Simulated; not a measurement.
# Compressing ScAl$_{2}$

Level of theory: DFT PBE, scalar-relativistic, plane waves, PAW. (420 eV cutoff, 8×8×8 k-mesh, Gaussian smearing of 0.10 eV, no spin polarisation)

The relaxed crystal:

```yaml
crystal:
  lattice:
    - [0.00000, 3.79330, 3.79330]
    - [3.79330, 0.00000, 3.79330]
    - [3.79330, 3.79330, 0.00000]
  atoms:
    - { symbol: Sc, position: [0.50000, 0.50000, 0.50000] }
    - { symbol: Sc, position: [0.75000, 0.75000, 0.75000] }
    - { symbol: Al, position: [0.12500, 0.12500, 0.12500] }
    - { symbol: Al, position: [0.62500, 0.12500, 0.12500] }
    - { symbol: Al, position: [0.12500, 0.62500, 0.12500] }
    - { symbol: Al, position: [0.12500, 0.12500, 0.62500] }
```

Cell and atoms are relaxed at each pressure within the symmetry of the start, at zero temperature, so transitions that lower the symmetry aren't seen. The k-mesh given is that at zero pressure and may differ at others. a, b and c are the lengths of the cell vectors above.

| P (GPa) | V (Å³/atom) | V/V0 | a (Å) | b (Å) | c (Å) |
| --- | --- | --- | --- | --- | --- |
| -1 | 18.42 | 1.012 | 5.386 | 5.386 | 5.386 |
| 0 | 18.19 | 1.000 | 5.365 | 5.365 | 5.365 |
| 1 | 17.98 | 0.988 | 5.344 | 5.344 | 5.344 |
| 4 | 17.44 | 0.958 | 5.289 | 5.289 | 5.289 |
| 12 | 16.30 | 0.896 | 5.172 | 5.172 | 5.172 |
| 25 | 15.00 | 0.824 | 5.030 | 5.030 | 5.030 |
| 50 | 13.36 | 0.735 | 4.840 | 4.840 | 4.840 |
| 90 | 11.77 | 0.647 | 4.639 | 4.639 | 4.639 |

Q: What bulk modulus and pressure derivative fit these points?

A: A third-order Birch–Murnaghan fit gives B0 = 89 GPa and B0' = 3.9.

Cost: 8 of the runs behind this (inputs of 6 atoms) took 3.2 to 21 s of wall time each (median 6.7 s), on one thread of AMD EPYC 9R45 (Zen 5) or Arm Neoverse V1. Among them: PBE cell relaxation, 21 s. Launch command: `dft run input.yaml --threads 1 --pin off --max-ram 2560MiB --backend cpu --events-out ev --progress --plain --runs-dir out`. The hosts were shared with other jobs. The program was a development build.
